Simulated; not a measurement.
# MgF2: a test of stability by relaxation

This session takes MgF2 and sets out to break the symmetry and see whether a relaxation comes back and disturb the structure and relax it again.

Program: an electronic-structure code. Level of theory: DFT PBE, scalar-relativistic, plane waves, PAW. These are calculated values, not measurements.

2 further runs of the same task are left out: 1 that didn't finish, 1 set aside as unsound or not needed.

**1. The system as given**

The structure is tetragonal, space group P4_2/mnm (No. 136). Conventional cell: a = 4.698 Å, b = 4.698 Å, c = 3.093 Å, α = 90.00°, β = 90.00°, γ = 90.00°. Mg (site symmetry mmm) is surrounded by 6 F at 2.02 Å. F (site symmetry m2m) has 3 Mg at 2.02 Å as nearest neighbours.

Coordinates:

```cif
data_structure
_symmetry_space_group_name_H-M 'P4_2/mnm'
_symmetry_Int_Tables_number 136
_cell_length_a 4.6979
_cell_length_b 4.6979
_cell_length_c 3.0926
_cell_angle_alpha 90.000
_cell_angle_beta 90.000
_cell_angle_gamma 90.000
_cell_volume 68.25
loop_
_atom_site_label
_atom_site_type_symbol
_atom_site_symmetry_multiplicity
_atom_site_Wyckoff_symbol
_atom_site_fract_x
_atom_site_fract_y
_atom_site_fract_z
_atom_site_occupancy
Mg1 Mg 2 a 0.00000 0.00000 0.00000 1
F1 F 4 f 0.30357 0.30357 0.00000 1
```

This cell was relaxed beforehand with the same method: volume 11.38 Å³/atom, gap on the mesh 6.84 eV.

**2. The reference: the undisturbed cell on the scan's mesh**

Contents of input.yaml:

```yaml
crystal:
  lattice:
    - [4.6978727379, 0.0, 0.0]
    - [0.0, 4.6978727379, 0.0]
    - [0.0, 0.0, 3.0925789201]
  atoms:
    - { symbol: Mg, position: [0.0, 0.0, 0.0] }
    - { symbol: Mg, position: [0.5, 0.5, 0.5] }
    - { symbol: F, position: [0.3035692819, 0.3035692819, 0.0] }
    - { symbol: F, position: [0.1964307181, 0.8035692819, 0.5] }
    - { symbol: F, position: [0.6964307181, 0.6964307181, 0.0] }
    - { symbol: F, position: [0.8035692819, 0.1964307181, 0.5] }
basis:
  ecutwfc: 420
kpoints:
  mp_grid: { grid: [6, 6, 8] }
hamiltonian:
  xc: pbe
scf:
  occupations: { method: gaussian, width: 0.05 }
output:
  forces: true
  stress: true
  eigenvalues: true
```

Run with:

```
$ dft run input.yaml --threads 1 --pin off --max-ram 2560MiB --backend cpu --events-out ev --progress --plain --runs-dir out
```

What it wrote (excerpt; [...] marks lines left out):

```text
Warning: RAYON_NUM_THREADS=1 ignored (pool sized by the plan → 1); use --threads N
[...]
Pseudopotentials: kind: paw
Pseudopotential: Mg, paw, valence charge 10, recommended cutoff 420 eV (normal), Mg.paw
Pseudopotential: F, paw, valence charge 7, recommended cutoff 420 eV (normal), F.paw
Functional definition: PBE
[...]
Crystal: 6 atoms, lattice volume = 68.253 Å³
Basis set: ecut = 420 eV, 1315 PW (Γ), exchange–correlation on 64×64×48 points (8 copies of the dense FFT grid, shifted against one another)
Bands: 30, of which v1, the nominal top of the filled ones, is band 24 counted from 1 (23 counted from 0)
Symmetry: 16 space group operations
Space group: P42/mnm (ITA 136), of the structure as read, at distance tolerance 4.1e-5 Å
[...]
SCF converged after 6 iterations
Free energy (F): -7091.110481 eV
[...]
E sigma→0 (E₀):  -7091.110481 eV
Fermi energy:    5.432683 eV
[...]
--- Forces (eV/Å), atoms counted from 1 ---
  atom   1  Mg     0.00000000    -0.00000000     0.00000000
  atom   2  Mg     0.00000000     0.00000000     0.00000000
  atom   3  F     -0.00006488    -0.00006488     0.00000000
  atom   4  F      0.00006488    -0.00006488     0.00000000
  atom   5  F      0.00006488     0.00006488     0.00000000
  atom   6  F     -0.00006488     0.00006488     0.00000000
[...]
--- Stress (GPa, compression-positive) ---
        0.025260       0.000000       0.000000
        0.000000       0.025260       0.000000
        0.000000       0.000000       0.029342
  P = ⅓ Tr σ = 0.0266 GPa (0.266 kbar)
--- Band table (eV; the first three rows and the last of 50) ---
[...]
```

Wall time 7.8 s (1 thread of Arm Neoverse N1, shared host); peak memory 0.34 GiB.

The reference gives a free energy of -7091.1105 eV, pressure 0.03 GPa, largest force 0.000 eV/Å and gap on the mesh 6.84 eV.

**3. Variant: n_extra_bands 8**

Edit input.yaml of step 2 so:

```diff
@@ -20,5 +20,6 @@
   occupations: { method: gaussian, width: 0.05 }
+  n_extra_bands: 8
 output:
   forces: true
+  eigenvalues: true
   stress: true
-  eigenvalues: true
```

Run with:

```
$ dft run input.yaml --threads 1 --pin off --max-ram 2560MiB --backend cpu --events-out ev --progress --plain --runs-dir out
```

What it wrote (excerpt; [...] marks lines left out):

```text
Warning: RAYON_NUM_THREADS=1 ignored (pool sized by the plan → 1); use --threads N
scf.n_extra_bands = 8 over 24 filled bands (N_el = 48.0): the run solves 32 bands
[...]
Pseudopotentials: kind: paw
Pseudopotential: Mg, paw, valence charge 10, recommended cutoff 420 eV (normal), Mg.paw
Pseudopotential: F, paw, valence charge 7, recommended cutoff 420 eV (normal), F.paw
Functional definition: PBE
[...]
Crystal: 6 atoms, lattice volume = 68.253 Å³
[...]
  atom   3  F     -0.00006474    -0.00006474     0.00000000
  atom   4  F      0.00006474    -0.00006474     0.00000000
  atom   5  F      0.00006474     0.00006474     0.00000000
  atom   6  F     -0.00006474     0.00006474     0.00000000
[...]
--- Stress (GPa, compression-positive) ---
        0.025271       0.000000       0.000000
        0.000000       0.025271       0.000000
        0.000000       0.000000       0.029334
  P = ⅓ Tr σ = 0.0266 GPa (0.266 kbar)
--- Band table (eV; the first three rows and the last of 50) ---
[...]
```

Run time: 8.6 s. Hardware: 1 thread of Arm Neoverse N1, shared host; peak memory 0.34 GiB.

```csv
run,ending,energy change,pressure (GPa),gap (eV),force (eV/Å),cycles,time
step 2,converged,0,0.0,6.84,0.00,6,7.8 s
variant,converged,0.0 meV/atom,0.0,6.84,0.00,6,8.6 s
```

Energy and cycle count are those of the reference, so the change (band count) left the result and the number of cycles as they were.

**4. Breaking the symmetry**

All Mg atoms moved 0.5 Å in one direction. Displacements in the unstrained cell, with the mean shift removed:

```csv
atom,ux (Å),uy (Å),uz (Å)
Mg1,0.027,0.291,0.160
Mg2,0.027,0.291,0.160
F3,-0.014,-0.145,-0.080
F4,-0.014,-0.145,-0.080
F5,-0.014,-0.145,-0.080
F6,-0.014,-0.145,-0.080
```

**5. The disturbed cell, one point**

Contents of input.yaml:

```yaml
crystal:
  lattice:
    - [4.6978727379, 0.0, 0.0]
    - [0.0, 4.6978727379, 0.0]
    - [0.0, 0.0, 3.0925789201]
  atoms:
    - { symbol: Mg, position: [0.0057932865, 0.0619438468, 0.051824478] }
    - { symbol: Mg, position: [0.5057932865, 0.5619438468, 0.551824478] }
    - { symbol: F, position: [0.3006726386, 0.2725973585, -0.025912239] }
    - { symbol: F, position: [0.1935340748, 0.7725973585, 0.474087761] }
    - { symbol: F, position: [0.6935340748, 0.6654587947, -0.025912239] }
    - { symbol: F, position: [0.8006726386, 0.1654587947, 0.474087761] }
basis:
  ecutwfc: 420
kpoints:
  mp_grid: { grid: [6, 6, 8] }
hamiltonian:
  xc: pbe
scf:
  occupations: { method: gaussian, width: 0.05 }
output:
  forces: true
  stress: true
  eigenvalues: true
```

Run with:

```
$ dft run input.yaml --threads 1 --pin off --max-ram 2560MiB --backend cpu --events-out ev --progress --plain --runs-dir out
```

What it wrote (excerpt; [...] marks lines left out):

```text
Warning: RAYON_NUM_THREADS=1 ignored (pool sized by the plan → 1); use --threads N
[...]
Pseudopotentials: kind: paw
Pseudopotential: Mg, paw, valence charge 10, recommended cutoff 420 eV (normal), Mg.paw
Pseudopotential: F, paw, valence charge 7, recommended cutoff 420 eV (normal), F.paw
Functional definition: PBE
[...]
Crystal: 6 atoms, lattice volume = 68.253 Å³
[...]
  atom   3  F      2.36008034     2.06347430    -0.39203676
  atom   4  F     -1.36518109     1.34436939    -0.15805701
  atom   5  F      2.63477836     1.77403524     4.11121617
  atom   6  F     -2.01352805     1.40392015     3.08306009
[...]
--- Stress (GPa, compression-positive) ---
       21.205000       2.909191       1.162332
        2.909180       6.136307       6.573891
        1.162328       6.573874      18.657337
  P = ⅓ Tr σ = 15.3329 GPa (153.329 kbar)
--- Band table (eV; the first three rows and the last of 148) ---
[...]
```

It took 42 s on 1 thread of Arm Neoverse N1, shared host; peak memory 0.49 GiB.

**6. Changing settings: xc lda, lower_state_search light, preconditioner kerker_dos, ecutwfc left out**

Edit input.yaml of step 5 so:

```diff
@@ -12,4 +12,2 @@
     - { symbol: F, position: [0.8006726386, 0.1654587947, 0.474087761] }
-basis:
-  ecutwfc: 420
 kpoints:
@@ -17,8 +15,10 @@
 hamiltonian:
-  xc: pbe
+  xc: lda
 scf:
   occupations: { method: gaussian, width: 0.05 }
+  lower_state_search: light
+  mixing: { preconditioner: kerker_dos }
 output:
   forces: true
+  eigenvalues: true
   stress: true
-  eigenvalues: true
```

Run with:

```
$ dft run input.yaml --threads 1 --pin off --max-ram 2560MiB --backend cpu --events-out ev --progress --plain --runs-dir out
```

What it wrote (excerpt; [...] marks lines left out):

```text
Warning: RAYON_NUM_THREADS=1 ignored (pool sized by the plan → 1); use --threads N
[...]
Pseudopotentials: kind: paw
Pseudopotential: Mg, paw, valence charge 10, recommended cutoff 420 eV (normal), Mg.paw
Pseudopotential: F, paw, valence charge 7, recommended cutoff 420 eV (normal), F.paw
Functional definition: SPW92
[...]
Crystal: 6 atoms, lattice volume = 68.253 Å³
Basis set: ecut = 420 eV, 1315 PW (Γ)
[...]
  atom   3  F      2.12676734     1.95280860    -0.37995521
  atom   4  F     -1.19252648     1.29875034    -0.16479636
  atom   5  F      2.30194644     1.59448017     3.83958908
  atom   6  F     -1.70780794     1.25859128     2.85677181
[...]
--- Stress (GPa, compression-positive) ---
       12.025832       2.778460       1.143792
        2.778461      -1.543863       6.469626
        1.143792       6.469626       9.413187
  P = ⅓ Tr σ = 6.6317 GPa (66.317 kbar)
--- Band table (eV; the first three rows and the last of 148) ---
[...]
```

It took 45 s on 1 thread of Arm Neoverse N1, shared host; peak memory 0.48 GiB.

```csv
run,ending,energy change,pressure (GPa),gap (eV),force (eV/Å),cycles,time
step 5,converged,-,15.3,6.71,5.22,6,42 s
variant,converged,not comparable,6.6,6.36,4.87,6,45 s
```

A change of functional puts the total energy on another scale; the pressure goes from 15.3 to 6.6 GPa, the gap on the mesh goes from 6.71 to 6.36 eV and the largest force goes from 5.22 to 4.87 eV/Å. 

(Continued in part 2 of 3.)
